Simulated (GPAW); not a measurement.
Input of a GPAW 26.7.0 run:

Contents of run.py:

```python
from ase.dft.bandgap import bandgap
from ase.io import read, write
from ase.units import GPa
from gpaw import GPAW, PW

atoms = read('POSCAR')
atoms.set_initial_magnetic_moments([0.0, 4.0])

calc = GPAW(mode=PW(600),
            xc='LDA',
            kpts={'size': (9, 9, 9), 'gamma': True},
            occupations={'name': 'fermi-dirac', 'width': 0.05},
            setups={'Pd': ':d,6.0'},
            nbands=29,
            convergence={'density': 1e-05, 'energy': 1e-05},
            maxiter=150,
            txt='gpaw.txt')
atoms.calc = calc
energy = atoms.get_potential_energy()
forces = atoms.get_forces()
stress = atoms.get_stress()
calc.write('gs.gpw')
write('result.traj', atoms)
print(f'Energy: {energy:.6f} eV')
print('Forces (eV/A):')
print(forces.round(4))
print('Stress (GPa):', (stress / GPa).round(3))
print('Moments:', calc.get_magnetic_moments().round(3))
print('Fermi level:', round(calc.get_fermi_level(), 4), 'eV')
print(f'Gap: {bandgap(calc)[0]:.4f} eV, direct: {bandgap(calc, direct=True)[0]:.4f} eV')
```

File POSCAR:

```
MnPd
1.0
    3.1101250800      0.0000000000      0.0000000000
    0.0000000000      3.1101250800      0.0000000000
    0.0000000000      0.0000000000      3.1101250800
Pd Mn
1 1
Direct
    0.5000000000      0.5000000000      0.5000000000
    0.0000000000      0.0000000000      0.0000000000
```

Potentials or basis: the program's PAW data sets (release 1.2.1) made for this functional, pw.

The run is started by

```sh
$ OMP_NUM_THREADS=1 python run.py
```

Task: Predict the band gap on the k mesh.

Result: None (metal or under the smearing width).

Task: Predict the site moments.

Result: Pd +0.31; Mn +3.80 μB.

Caveat: the U is typed as a test and isn't derived for this compound. The state reached can hang on the start; a lower one may exist.

The LDA+U single point behind this (2 atoms in its input) took 42 s on one thread of Arm Neoverse V2. The host was shared with other jobs.
